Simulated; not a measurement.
## Phonons of PbI2

Method: PBEsol, scalar-relativistic; no spin polarisation; PAW, 420 eV, Gaussian smearing of 0.05 eV. The datasets are the program's generated set soft_2.

```
Pb I
1.0
     4.53921    0.00000    0.00000
    -2.26960    3.93107    0.00000
     0.00000    0.00000   14.19513
Pb I
2 4
Direct
  0.33333 0.66667 0.00001
  0.66667 0.33333 0.50001
  0.33333 0.66667 0.36873
  0.66667 0.33333 0.86873
  0.00000 0.00000 0.63126
  0.00000 0.00000 0.13126
```

The chain of runs began from a cell as deposited in COD, expanded in volume.

Force constants come from finite displacements in a 2×2×1 supercell (the unit cell's 6×6×2 k-mesh, folded to it); the long-range dipole term is not included. Points in reciprocal vectors of this cell: Γ = (0.000, 0.000, 0.000), M = (0.500, 0.000, 0.000), K = (0.333, 0.333, 0.000), A = (0.000, 0.000, 0.500), L = (0.500, 0.000, 0.500), H = (0.333, 0.333, 0.500).

The supercell isn't repeated along every axis, so wave vectors with a part along such an axis can't be had from it and are left out, and thermodynamic sums miss that dispersion.

Frequencies at the named points (cm⁻¹, imaginary ones negative):
```
point                                                 ω (cm⁻¹)
    Γ     0 0 0 11 11 20 63 63 64 64 75 75 76 76 88 90 113 123
    M  23 24 27 28 43 44 60 61 62 63 73 74 79 80 86 86 106 109
    K    32 32 45 46 46 46 65 65 65 67 70 70 70 70 93 94 94 95
```

Is the structure dynamically stable along this path, and where does the spectrum end?

Yes: no branch is imaginary beyond numerical noise. The highest frequency is 123 cm⁻¹, at Γ. Points that don't fit the supercell are interpolated. The crystal has a gap, so without the dipole term Γ lacks its LO–TO splitting and the top of the spectrum may be off.

What does the harmonic approximation give for the vibrational free energy, entropy and heat capacity?

Zero-point energy 11.7 meV/atom.
| T (K) | F_vib (meV/atom) | S (J/K per mole of atoms) | C_V (J/K per mole of atoms) |
| --- | --- | --- | --- |
| 100 | -4.0 | 30.7 | 23.1 |
| 200 | -45.4 | 47.3 | 24.5 |
| 300 | -99.9 | 57.3 | 24.7 |
| 400 | -163.2 | 64.4 | 24.8 |
| 500 | -232.9 | 70.0 | 24.9 |
| 600 | -307.9 | 74.5 | 24.9 |
| 700 | -387.1 | 78.3 | 24.9 |
| 800 | -470.1 | 81.7 | 24.9 |
| 900 | -556.3 | 84.6 | 24.9 |
| 1000 | -645.3 | 87.2 | 24.9 |

The highest mode, 123 cm⁻¹, is worth 180 K. At 300 K the heat capacity has reached 99 % of the classical limit 3R = 24.9 J/K per mole of atoms, since all modes lie under k_BT.

Cost: 2.6 min on 4 threads of Intel(R) Xeon(R) 6975P-C (Granite Rapids), on a shared host, peak memory 4.7 GiB.

 Scalar-relativistic only: spin–orbit splittings of the heavy atoms' levels are missing. The structure is layered, and this functional has no dispersion term, so the layers' spacing is poorly fixed, often too long, and so is what hangs on it.
